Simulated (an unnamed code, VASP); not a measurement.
# B27P27H (start site: H_i (antibonding, by P)) in two plane-wave programs, part 2 of 2

One calculation is typed for both programs; each brings its own data sets. How far apart do they land? Of the first pair: The structure shown is the start of the unnamed-code relaxation below; VASP solves that cell, so the two are compared at the walk's first step.

VASP 6.6.1 and the unnamed code.

So far. Step 3 (VASP: single point, r2SCAN, start cell, pair 1): The run ends at a pressure of -6.13 GPa, with forces up to 1.8 eV/Å.

**6. VASP: single point, r2SCAN, relaxed atoms in a fixed cell, pair 2**

Level of this step: r2SCAN, spin-polarised from a ferromagnetic start; plane waves and PAW (B, P, H) (VASP).

The same cell, functional and mesh now go to VASP, with its own data sets.

Contents of INCAR:

```
SYSTEM = B27P27H
PREC = Accurate
ENCUT = 460
EDIFF = 1E-06
NELM = 200
ISMEAR = 0
SIGMA = 0.01
LREAL = Auto
ALGO = Normal
METAGGA = R2SCAN
LASPH = .TRUE.
NBANDS = 152
ISPIN = 2
MAGMOM = 0 0 0 0 0 0.01 0 0.01 0.02 0 0 0.03 0 0.01 0.02 0.03 0.02 0.05 0 0 0 0 0 0 0 0 0.03 0 0.01 0 0.01 0.01 0 0 0 -0 0 0 0 0 0 -0 0 -0 -0 -0 0 0 0 0.01 0 0 0 0 0.38
LORBIT = 11
LWAVE = .FALSE.
LCHARG = .FALSE.
ISIF = 2
ISYM = 0
NUPDOWN = 1
GGA_COMPAT = .FALSE.
LMIXTAU = .TRUE.
KPAR = 4
```

Contents of POSCAR:

```
B27P27H
1.0
    0.0000000000      6.9066245700      6.9066245700
    6.9066245700      0.0000000000      6.9066245700
    6.9066245700      6.9066245700      0.0000000000
B P H
27 27 1
Direct
    0.9997549027      0.0012327639      0.0008657265
    0.9997699582      0.0011551939      0.3342392894
    0.9997196609      0.0012945853      0.6675823490
    0.9997735149      0.3346059935      0.0007851897
    0.9998078518      0.3346418487      0.3342757803
    0.9987268177      0.3335658654      0.6686859310
    0.9997190677      0.6679483704      0.0009270981
    0.9987275752      0.6690491619      0.3331983598
    0.9975039801      0.6696637384      0.6692971691
    0.3330750119      0.0011844098      0.0008187233
    0.3331150894      0.0012911351      0.3341900339
    0.3333189591      0.0002786087      0.6677877619
    0.3331144247      0.3345518744      0.0009278736
    0.3342049294      0.3335689726      0.3332052577
    0.3348152037      0.3323463731      0.6692902826
    0.3333172586      0.6681515056      0.9999131325
    0.3348112823      0.6696548806      0.3319828293
    0.3333692784      0.6682144722      0.6678552066
    0.6664014118      0.0012321589      0.0008670748
    0.6663974588      0.0012379845      0.3342174475
    0.6663492249      0.0011895259      0.6675421404
    0.6663980993      0.3345857056      0.0008710042
    0.6663147427      0.3346081125      0.3342408143
    0.6664572856      0.3345559668      0.6675844809
    0.6663474142      0.6679097279      0.0008226334
    0.6664544955      0.6679504711      0.3341915234
    0.6654350603      0.6681596388      0.6677961307
    0.2498563525      0.2510725357      0.2507080350
    0.2498923671      0.2507816284      0.5843634253
    0.2498718651      0.2508285850      0.9180996350
    0.2498944702      0.5847267024      0.2504143823
    0.2491897453      0.5840172169      0.5836554010
    0.2497454829      0.5845791710      0.9173254264
    0.2498699156      0.9184670038      0.2504647590
    0.2497483727      0.9176865719      0.5842185070
    0.2497586588      0.9177568313      0.9173914114
    0.5833727706      0.2510099385      0.2506378939
    0.5836320977      0.2508344515      0.5843379860
    0.5830698182      0.2512050781      0.9175384535
    0.5836314217      0.5847027119      0.2504660431
    0.5828489153      0.5845855158      0.5842214658
    0.5829237047      0.5845868939      0.9174006637
    0.5830698446      0.9179051857      0.2508383141
    0.5829255667      0.9177632483      0.5842218743
    0.5830441404      0.9178781749      0.9175108872
    0.9164101382      0.2512445372      0.2508739743
    0.9162383940      0.2510776391      0.5843214706
    0.9161715446      0.2510021986      0.9178463496
    0.9162365143      0.5846901142      0.2507086041
    0.9159490902      0.5847298967      0.5843627324
    0.9159960498      0.5847044684      0.9181023001
    0.9161704989      0.9182135773      0.2506353173
    0.9159964147      0.9184708555      0.5843354560
    0.9163735366      0.9179022948      0.9175371527
    0.1706614458      0.5056777850      0.5052503948
```

Contents of KPOINTS:

```
Points of the shifted mesh
8
Reciprocal
 0.2500000000  0.2500000000  0.2500000000 1
 0.2500000000  0.2500000000  0.7500000000 1
 0.2500000000  0.7500000000  0.2500000000 1
 0.2500000000  0.7500000000  0.7500000000 1
 0.7500000000  0.2500000000  0.2500000000 1
 0.7500000000  0.2500000000  0.7500000000 1
 0.7500000000  0.7500000000  0.2500000000 1
 0.7500000000  0.7500000000  0.7500000000 1
```

Potentials, in the order of the species: B, P and H (PBE family, release 64).

On the command line:

```sh
> mpirun -np 8 vasp_std
```

The log of the run:

```text
[banner, memory and clock lines left out]
running    8 mpi-ranks, on    1 nodes
[...]
[... a notice as in an earlier step ...]

 [... a notice as in an earlier step ...]

 LDA part: xc-table for (None), standard interpolation
 POSCAR, INCAR and KPOINTS ok, starting setup
[...]
entering main loop
       N       E                     dE             d eps       ncg     rms          rms(c)
DAV:   1     0.490969942014E+03    0.49097E+03   -0.90620E+04  4864   0.119E+03
DAV:   2    -0.454482077804E+03   -0.94545E+03   -0.89255E+03  5912   0.213E+02
DAV:   3    -0.514674033565E+03   -0.60192E+02   -0.59338E+02  6016   0.507E+01
DAV:   4    -0.515970362232E+03   -0.12963E+01   -0.12867E+01  6176   0.783E+00
[...]
DAV:  18    -0.467268354976E+03   -0.47057E-05   -0.49895E-06  5368   0.749E-03    0.318E-03
DAV:  19    -0.467268358069E+03   -0.30927E-05   -0.12164E-06  3560   0.303E-03    0.198E-03
DAV:  20    -0.467268358011E+03    0.57706E-07   -0.27117E-07  3112   0.128E-03
   1 F= -.46726836E+03 E0= -.46726836E+03  d E =-.170716E-13  mag=     1.0000
```

OUTCAR, selected parts (step 6):

```text
  FREE ENERGIE OF THE ION-ELECTRON SYSTEM (eV)
  ---------------------------------------------------
  free  energy   TOTEN  =      -467.2683580114 eV

  energy  without entropy=     -467.2683580114  energy(sigma->0) =     -467.26835801

 magnetization (x)
# of ion       s       p       d       tot
------------------------------------------
    1        0.000   0.001   0.000   0.001
    2        0.002   0.001   0.000   0.002
    3        0.000   0.001   0.000   0.001
    4        0.002   0.001   0.000   0.002
    5        0.001   0.000   0.000   0.002
    6        0.005   0.010   0.000   0.015
    7        0.000   0.001   0.000   0.001
    8        0.005   0.010   0.000   0.015
    9        0.007   0.016   0.000   0.024
   10        0.001   0.001   0.000   0.002
   11        0.000   0.001   0.000   0.001
   12        0.008   0.023   0.000   0.031
   13        0.000   0.001   0.000   0.001
[...]
--------------------------------------------------
tot          0.350   0.187   0.000   0.536

[... 1 part as in an earlier step ...]
```

The run ends at a pressure of -6.84 GPa, with forces up to 0.019 eV/Å.

**7. Side by side**

What differs besides the data sets and the points named for the pairs above, as far as they apply: site moments are counted in spheres of each program's own size. Total energies have different zeros and are not compared.

Compared:

```
                             quantity  unnamed  VASP  difference
total moment, fixed by the input (μB)    1.00  1.00        0.00
                   moment on H55 (μB)    0.38  0.25       +0.13
                   moment on B18 (μB)    0.05  0.05        0.00
```

The largest component of a force difference here is 9 meV/Å.

**8. What came out**

```
r.m.s. force difference (single point, r2SCAN, start cell, pair 1)                        : 0.64 % of the r.m.s. force
difference in moment on H55 (single point, r2SCAN, relaxed atoms in a fixed cell, pair 2) : 0.13 μB
```

What this shows: The r.m.s. force difference is 0.64 % of the r.m.s. force (single point, r2SCAN, start cell, pair 1), within the 3 % picked in this series as the mark of a large difference. How closely two codes agree says nothing of how well the functional describes the real material.

[Lines on the potential files, build, host, timing and source positions are cut from VASP's logs without a mark.]

[Logs are printed without paths, hosts, clocks, repeated set-up lines and the standing remarks that a program may print on its own settings, such as how far it seeks lower states.]

[Hosts, paths, dates, database ids (printed as entryN), source tags and the programs' standing remarks are cut or masked in the printed files.]

[VASP runs that did not converge can be left out without a line of their own.]
